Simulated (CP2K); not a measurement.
Crystal: B2W.

```
CELL_PARAMETERS angstrom
3.02000 0.00000 0.00000
-1.51000 2.61540 0.00000
0.00000 0.00000 3.05000
ATOMIC_POSITIONS crystal
W 0.00000 0.00000 0.00000
B 0.66667 0.33333 0.50000
B 0.33333 0.66667 0.50000
```

Base run:

| Property | Result |
| --- | --- |
| Program | CP2K 2026.2 |
| Functional | r2SCAN |
| Potentials or basis | POTENTIAL_UZH W GTH-SCAN-q14, B GTH-SCAN-q3; TZVP-MOLOPT-SCAN-GTH basis |
| Density cutoff | 9184 eV |
| k mesh | 10 × 10 × 9 |
| Occupations | fermi-dirac, width 0.05 eV |
| Spin | no spin polarisation |

Its results: band gap on the k mesh none (metal or under the smearing width); pressure 26.8 GPa.

Problem. The run is repeated on the same cell with these changes: functional from r2SCAN to TASK; occupations from fermi-dirac, width 0.05 eV to fermi-dirac, width 0.01 eV. What comes out?

Solution. Band gap on the k mesh none (metal or under the smearing width); pressure 30.5 GPa.

Caveats: the basis of atomic orbitals isn't converged, which shifts pressures, moduli and gaps; so large a pressure means that the cell lies far from this level's equilibrium, or that cutoff or potentials fall short (some runs); the pressure on the cell as given is tens of GPa (some runs); the potentials were made for another functional, which shifts forces and pressure (some runs).

Not every run made on this cell is shown here.

Wall-clock times with 3 atoms in the input: r2SCAN band structure, 3.6 min; TASK band structure, 3.7 min. They ran on one thread of Arm Neoverse V2. Launch command: `OMP_NUM_THREADS=1 cp2k.psmp -i b2w_bands.inp -o b2w_bands.out`. This isn't a like-for-like benchmark. The hosts were shared with other jobs, which can slow a run.
